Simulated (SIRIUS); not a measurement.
# B2W (P6/mmm) in SIRIUS: reference runs

How does B2W come out in PBE? The cell is run as given and disturbed.

All numbers are computed with SIRIUS 7.12.0; they aren't measurements. Logs are shortened: lines on timing, memory, paths and dates and some standing lists are left out, and cuts for length are marked. The log counts tension as positive stress, the text compression.

### 1 Starting point

Symmetry: P6/mmm, No. 191, hexagonal system. The conventional cell has a = 3.020 Å, b = 3.020 Å, c = 3.050 Å, α = 90.00°, β = 90.00°, γ = 120.00°. W (site symmetry 6/mmm) has 12 B at 2.32 Å as nearest neighbours. B (site symmetry -6m2) is surrounded by 3 B at 1.74 Å.

### 2 Single point, PBE

Input file sirius.json:

```json
{
  "control": {
    "processing_unit": "cpu",
    "std_evp_solver_name": "lapack",
    "gen_evp_solver_name": "lapack",
    "verbosity": 2,
    "print_forces": true,
    "ortho_rf": true,
    "use_second_variation": true,
    "rmt_max": 3.0,
    "num_bands_to_print": 24,
    "save_wf": true
  },
  "parameters": {
    "electronic_structure_method": "full_potential_lapwlo",
    "xc_functionals": ["XC_GGA_X_PBE", "XC_GGA_C_PBE"],
    "core_relativity": "dirac",
    "valence_relativity": "iora",
    "num_fv_states": 29,
    "smearing": "fermi_dirac",
    "smearing_width": 0.0018374661,
    "pw_cutoff": 21,
    "gk_cutoff": 4.11,
    "lmax_apw": 11,
    "lmax_rho": 8,
    "lmax_pot": 8,
    "num_mag_dims": 0,
    "auto_rmt": 0,
    "ngridk": [10, 10, 9],
    "shiftk": [0, 0, 0],
    "num_dft_iter": 80,
    "energy_tol": 1e-07,
    "density_tol": 1e-05,
    "use_symmetry": true
  },
  "settings": {"tol_ne": 1e-10},
  "iterative_solver": {"type": "exact"},
  "mixer": {"type": "anderson", "beta": 0.5, "max_history": 8},
  "unit_cell": {
    "lattice_vectors": [[5.7069728964, 0.0, 0.0], [-2.8534864482, 4.9423835069, 0.0], [0.0, 0.0, 5.7636646801]],
    "atom_types": ["B", "W"],
    "atom_files": {"B": "B.json", "W": "W.json"},
    "atoms": {"B": [[0.6666666667, 0.3333333333, 0.5], [0.3333333333, 0.6666666667, 0.5]], "W": [[0.0, 0.0, 0.0]]}
  }
}
```

Input file B.json:

```json
{
  "name": "boron",
  "symbol": "B",
  "number": 5,
  "mass": 10.811,
  "rmin": 1e-06,
  "rmt": 1.58,
  "nrmt": 800,
  "rinf": 17.81,
  "core": "",
  "valence": [
    {"basis": [{"enu": 0.41, "dme": 0, "n": 0, "auto": 0}, {"enu": 0.41, "dme": 1, "n": 0, "auto": 0}]},
    {"l": 0, "n": 1, "basis": [{"enu": 0.4559, "dme": 0, "n": 0, "auto": 0}]},
    {"l": 1, "n": 2, "basis": [{"enu": 0.51, "dme": 0, "n": 0, "auto": 0}]},
    {"l": 2, "n": 3, "basis": [{"enu": 0.51, "dme": 0, "n": 0, "auto": 0}]},
    {"l": 3, "n": 4, "basis": [{"enu": 0.51, "dme": 0, "n": 0, "auto": 0}]}
  ],
  "lo": [
    {
      "l": 0,
      "basis": [{"enu": 0.4559, "dme": 0, "n": 0, "auto": 0}, {"enu": 0.4559, "dme": 1, "n": 0, "auto": 0}]
    },
    {
      "l": 0,
      "basis": [{"enu": 0.4559, "dme": 1, "n": 0, "auto": 0}, {"enu": 0.4559, "dme": 2, "n": 0, "auto": 0}]
    },
    {
      "l": 0,
      "basis": [{"enu": -5.9164, "dme": 0, "n": 1, "auto": 1}, {"enu": -5.9164, "dme": 1, "n": 1, "auto": 1}]
    },
    {
      "l": 0,
      "basis": [{"enu": 0.4559, "dme": 0, "n": 0, "auto": 0}, {"enu": 5.2628, "dme": 0, "n": 0, "auto": 0}]
    },
    {"l": 1, "basis": [{"enu": 0.51, "dme": 0, "n": 0, "auto": 0}, {"enu": 0.51, "dme": 1, "n": 0, "auto": 0}]},
    {"l": 1, "basis": [{"enu": 0.51, "dme": 1, "n": 0, "auto": 0}, {"enu": 0.51, "dme": 2, "n": 0, "auto": 0}]},
    {"l": 1, "basis": [{"enu": 0.51, "dme": 0, "n": 0, "auto": 0}, {"enu": 6.038, "dme": 0, "n": 0, "auto": 0}]},
    {"l": 2, "basis": [{"enu": 0.51, "dme": 0, "n": 0, "auto": 0}, {"enu": 0.51, "dme": 1, "n": 0, "auto": 0}]},
    {"l": 2, "basis": [{"enu": 0.51, "dme": 1, "n": 0, "auto": 0}, {"enu": 0.51, "dme": 2, "n": 0, "auto": 0}]},
    {"l": 2, "basis": [{"enu": 0.51, "dme": 0, "n": 0, "auto": 0}, {"enu": 6.759, "dme": 0, "n": 0, "auto": 0}]},
    {"l": 3, "basis": [{"enu": 0.51, "dme": 0, "n": 0, "auto": 0}, {"enu": 0.51, "dme": 1, "n": 0, "auto": 0}]}
  ],
  "free_atom": [... radial grid and density of the free atom, the start of the SCF ...]
}
```

Input file W.json:

```json
{
  "name": "tungsten",
  "symbol": "W",
  "number": 74,
  "mass": 183.84,
  "rmin": 1e-06,
  "rmt": 2.4,
  "nrmt": 800,
  "rinf": 14.93,
  "core": "1s2s2p3s3p3d4s4p4d",
  "valence": [
    {"basis": [{"enu": 0.41, "dme": 0, "n": 0, "auto": 0}, {"enu": 0.41, "dme": 1, "n": 0, "auto": 0}]},
    {"l": 0, "n": 1, "basis": [{"enu": 0.51, "dme": 0, "n": 0, "auto": 0}]},
    {"l": 1, "n": 2, "basis": [{"enu": 0.51, "dme": 0, "n": 0, "auto": 0}]},
    {"l": 2, "n": 3, "basis": [{"enu": 0.51, "dme": 0, "n": 0, "auto": 0}]},
    {"l": 3, "n": 4, "basis": [{"enu": 0.51, "dme": 0, "n": 0, "auto": 0}]},
    {"l": 4, "n": 5, "basis": [{"enu": 0.51, "dme": 0, "n": 0, "auto": 0}]}
  ],
  "lo": [
    {"l": 0, "basis": [{"enu": 0.51, "dme": 0, "n": 0, "auto": 0}, {"enu": 0.51, "dme": 1, "n": 0, "auto": 0}]},
    {
      "l": 0,
      "basis": [{"enu": -2.2175, "dme": 0, "n": 5, "auto": 1}, {"enu": -2.2175, "dme": 1, "n": 5, "auto": 1}]
    },
    {
      "l": 0,
      "basis": [{"enu": -2.2175, "dme": 1, "n": 5, "auto": 1}, {"enu": 0.51, "dme": 0, "n": 0, "auto": 0}]
    },
    {"l": 0, "basis": [{"enu": 0.51, "dme": 0, "n": 0, "auto": 0}, {"enu": 3.2878, "dme": 0, "n": 0, "auto": 0}]},
    {"l": 1, "basis": [{"enu": 0.51, "dme": 0, "n": 0, "auto": 0}, {"enu": 0.51, "dme": 1, "n": 0, "auto": 0}]},
    {
      "l": 1,
      "basis": [{"enu": -0.9074, "dme": 0, "n": 5, "auto": 1}, {"enu": -0.9074, "dme": 1, "n": 5, "auto": 1}]
    },
    {
      "l": 1,
      "basis": [{"enu": -0.9074, "dme": 1, "n": 5, "auto": 1}, {"enu": 0.51, "dme": 0, "n": 0, "auto": 0}]
    },
    {"l": 1, "basis": [{"enu": 0.51, "dme": 0, "n": 0, "auto": 0}, {"enu": 3.7044, "dme": 0, "n": 0, "auto": 0}]},
    {"l": 2, "basis": [{"enu": 0.51, "dme": 0, "n": 0, "auto": 0}, {"enu": 0.51, "dme": 1, "n": 0, "auto": 0}]},
    {"l": 2, "basis": [{"enu": 0.51, "dme": 1, "n": 0, "auto": 0}, {"enu": 0.51, "dme": 2, "n": 0, "auto": 0}]},
    {"l": 2, "basis": [{"enu": 0.51, "dme": 0, "n": 0, "auto": 0}, {"enu": 3.2183, "dme": 0, "n": 0, "auto": 0}]},
    {"l": 3, "basis": [{"enu": 0.51, "dme": 0, "n": 0, "auto": 0}, {"enu": 0.51, "dme": 1, "n": 0, "auto": 0}]},
    {
      "l": 3,
      "basis": [{"enu": -0.5562, "dme": 0, "n": 4, "auto": 1}, {"enu": -0.5562, "dme": 1, "n": 4, "auto": 1}]
    },
    {
      "l": 3,
      "basis": [{"enu": -0.5562, "dme": 1, "n": 4, "auto": 1}, {"enu": 0.51, "dme": 0, "n": 0, "auto": 0}]
    },
    {"l": 3, "basis": [{"enu": 0.51, "dme": 0, "n": 0, "auto": 0}, {"enu": 4.5378, "dme": 0, "n": 0, "auto": 0}]},
    {"l": 4, "basis": [{"enu": 0.51, "dme": 0, "n": 0, "auto": 0}, {"enu": 0.51, "dme": 1, "n": 0, "auto": 0}]},
    {"l": 4, "basis": [{"enu": 0.51, "dme": 0, "n": 0, "auto": 0}, {"enu": 3.8433, "dme": 0, "n": 0, "auto": 0}]}
  ],
  "free_atom": [... radial grid and density of the free atom, the start of the SCF ...]
}
```

Input file sirius_start.json:

```json
{
  "control": {
    "processing_unit": "cpu",
    "std_evp_solver_name": "lapack",
    "gen_evp_solver_name": "lapack",
    "verbosity": 1,
    "print_forces": false,
    "ortho_rf": true,
    "use_second_variation": true,
    "rmt_max": 3.0,
    "num_bands_to_print": 24,
    "save_wf": false
  },
  "parameters": {
    "electronic_structure_method": "full_potential_lapwlo",
    "xc_functionals": ["XC_LDA_X", "XC_LDA_C_PW"],
    "core_relativity": "dirac",
    "valence_relativity": "iora",
    "num_fv_states": 29,
    "smearing": "fermi_dirac",
    "smearing_width": 0.0055123983,
    "pw_cutoff": 21,
    "gk_cutoff": 3.29,
    "lmax_apw": 11,
    "lmax_rho": 8,
    "lmax_pot": 8,
    "num_mag_dims": 0,
    "auto_rmt": 0,
    "ngridk": [4, 4, 4],
    "shiftk": [0, 0, 0],
    "num_dft_iter": 30,
    "energy_tol": 0.01,
    "density_tol": 0.05,
    "use_symmetry": true
  },
  "settings": {"tol_ne": 1e-10},
  "iterative_solver": {"type": "exact"},
  "mixer": {"type": "anderson", "beta": 0.5, "max_history": 8},
  "unit_cell": {
    "lattice_vectors": [[5.7069728964, 0.0, 0.0], [-2.8534864482, 4.9423835069, 0.0], [0.0, 0.0, 5.7636646801]],
    "atom_types": ["B", "W"],
    "atom_files": {"B": "B.json", "W": "W.json"},
    "atoms": {"B": [[0.6666666667, 0.3333333333, 0.5], [0.3333333333, 0.6666666667, 0.5]], "W": [[0.0, 0.0, 0.0]]}
  }
}
```

Potentials or basis: all-electron FP-LAPW, apw+lo standard.

On the command line:

```console
> OMP_NUM_THREADS=1 sirius.scf --input=sirius_start.json --output=start.json
> OMP_NUM_THREADS=1 sirius.scf --input=sirius.json --output=output.json --task=1
```

What it wrote:

```text
[info] SIRIUS version : 7.12.0
[info] number of MPI ranks           : 1
[info] MPI grid                      : 1 1
[info] maximum number of OMP threads : 1
[fft] FFT context for density and potential
[fft] =====================================
[fft]   plane wave cutoff                     : 21
[fft]   grid size                             : 45 45 45   total : 91125
[fft]   grid limits                           : -22 22   -22 22   -22 22
[fft]   number of G-vectors within the cutoff : 25329
[fft]   number of G-shells                    : 1309
[fft] FFT context for coarse grid
[fft] =====================================
[fft]   plane wave cutoff                     : 8.22
[fft]   grid size                             : 18 18 18   total : 5832
[fft]   grid limits                           : -8 9   -8 9   -8 9
[fft]   number of G-vectors within the cutoff : 1509
[fft]   number of G-shells                    : 105
[unit cell] lattice vectors
[unit cell]   a1 :       5.7069728964      0.0000000000      0.0000000000
[unit cell]   a2 :      -2.8534864482      4.9423835069      0.0000000000
[unit cell]   a3 :       0.0000000000      0.0000000000      5.7636646801
[unit cell] reciprocal lattice vectors
[unit cell]   b1 :       1.1009663829      0.6356432376     -0.0000000000
[unit cell]   b2 :       0.0000000000      1.2712864751      0.0000000000
[unit cell]   b3 :       0.0000000000     -0.0000000000      1.0901372054
[unit cell] unit cell volume :       162.57020676 [a.u.^3]
[unit cell] 1/sqrt(omega)    :         0.07842951
[unit cell] MT volume        :        90.94962673 (55.94%)
[unit cell] IT volume        :        71.62058003 (44.06%)
[unit cell] number of atom types : 2
[unit cell] type id : 0 symbol :  B mt_radius :   1.580000 num_atoms : 2
[unit cell] type id : 1 symbol :  W mt_radius :   2.400000 num_atoms : 1
[unit cell] total number of atoms : 3
[unit cell] number of symmetry classes : 2
[unit cell] atom id  type id  class id             position                      vector_field
[unit cell] ------------------------------------------------------------------------------------------
[unit cell]      0        0        0      0.66667   0.33333   0.50000      0.00000   0.00000   0.00000
[unit cell]      1        0        0      0.33333   0.66667   0.50000      0.00000   0.00000   0.00000
[unit cell]      2        1        1      0.00000   0.00000   0.00000      0.00000   0.00000   0.00000
[unit cell] atom id         position (Cartesian, a.u.)
[... 421 lines left out ...]
[generate_core_charge_density]   n,l,k : 2 1 2  energy :        -370.15921905
[generate_core_charge_density]   n,l,k : 3 0 1  energy :        -100.55666164
[generate_core_charge_density]   n,l,k : 3 1 1  energy :         -91.98120522
[generate_core_charge_density]   n,l,k : 3 1 2  energy :         -81.22869420
[generate_core_charge_density]   n,l,k : 3 2 2  energy :         -66.81108110
[generate_core_charge_density]   n,l,k : 3 2 3  energy :         -64.47299410
[generate_core_charge_density]   n,l,k : 4 0 1  energy :         -20.14463494
[... 28 lines left out ...]
[find] valence_eval_sum               :     -33.98125361
[find] core_eval_sum                  :   -9870.83963465
[find] kinetic energy                 :   18264.25063595
[find] enuc                           :  -20280.02515188
[find] <rho|V^{XC}>                   :    -436.52876900
[find] <rho|E^{XC}>                   :    -333.78808334
[find] <mag|B^{XC}>                   :       0.00000000
[find] <rho|V^{H}>                    :  -27732.54275522
[find] smearing (-TS)                 :      -0.00034843
[find] SCF correction                 :       0.00004156
[find] Total energy                   :  -16215.83393533 (Ha),  -32431.66787067 (Ry)
[find] Free energy (E-TS)             :  -16215.83428376 (Ha),  -32431.66856752 (Ry)
[find] band gap (eV)                  :       0.00000000
[find] Efermi                         :       0.63666407
[find] iteration : 7, RMS (target) : 3.3230e-06 (1.0000e-05) , energy difference (target) : 5.1823e-09 (1.0000e-07)
[find] converged after 8 SCF iterations!
[find] Charges and magnetic moments
[find] --------------------------------------------------------------------------------
[find] atom      charge    core leakage
[find] --------------------------------------------------------------------------------
[find]    0    3.671925    0.000000e+00
[find]    1    3.671925    0.000000e+00
[find]    2   72.012000    2.281467e-06
[find] total core leakage    : 2.28146702e-06
[find] interstitial charge   : 4.644145
[find] total charge          : 83.999995
[find] Energy
[find] --------------------------------------------------------------------------------
[find] valence_eval_sum               :     -33.98125361
[find] core_eval_sum                  :   -9870.83963465
[find] kinetic energy                 :   18264.25063595
[find] enuc                           :  -20280.02515188
[find] <rho|V^{XC}>                   :    -436.52876900
[find] <rho|E^{XC}>                   :    -333.78808334
[find] <mag|B^{XC}>                   :       0.00000000
[find] <rho|V^{H}>                    :  -27732.54275522
[find] smearing (-TS)                 :      -0.00034843
[find] SCF correction                 :       0.00004156
[find] Total energy                   :  -16215.83393533 (Ha),  -32431.66787067 (Ry)
[find] Free energy (E-TS)             :  -16215.83428376 (Ha),  -32431.66856752 (Ry)
[find] band gap (eV)                  :       0.00000000
[find] Efermi                         :       0.63666407
[ground_state]
[ground_state] ==== total Forces in Ha/bohr =====
[ground_state] atom:    0, force:       0.0000000     -0.0000000      0.0000000
[ground_state] atom:    1, force:      -0.0000000      0.0000000      0.0000000
[ground_state] atom:    2, force:       0.0000000      0.0000000      0.0000000
[ground_state] ==== contribution from density =====
[ground_state] atom:    0, force:       0.0000000     -0.0000000      0.0000000
[ground_state] atom:    1, force:      -0.0000000      0.0000000      0.0000000
[ground_state] atom:    2, force:       0.0000000      0.0000000      0.0000000
[ground_state] ==== contribution from Hartree potential =====
[ground_state] atom:    0, force:       0.0000000     -0.0000000      0.0000000
[ground_state] atom:    1, force:       0.0000000      0.0000000      0.0000000
[ground_state] atom:    2, force:       0.0000000      0.0000000      0.0000000
[ground_state] ==== contribution from IBS =====
[ground_state] atom:    0, force:       0.0000000     -0.0000000      0.0000000
[ground_state] atom:    1, force:      -0.0000000      0.0000000      0.0000000
[ground_state] atom:    2, force:       0.0000000      0.0000000      0.0000000
```

It took 1.9 min on 1 thread of Arm Neoverse V2, shared host; peak memory 0.62 GiB.

What came out:

* Free energy: -441255.3300 eV
* Band gap on the k mesh: none (metal or under the smearing width)
* All electrons inside the program's atomic spheres: W 72.01; B 3.67 (radii B 1.58, W 2.4 bohr)

[end of part 1 of 2]
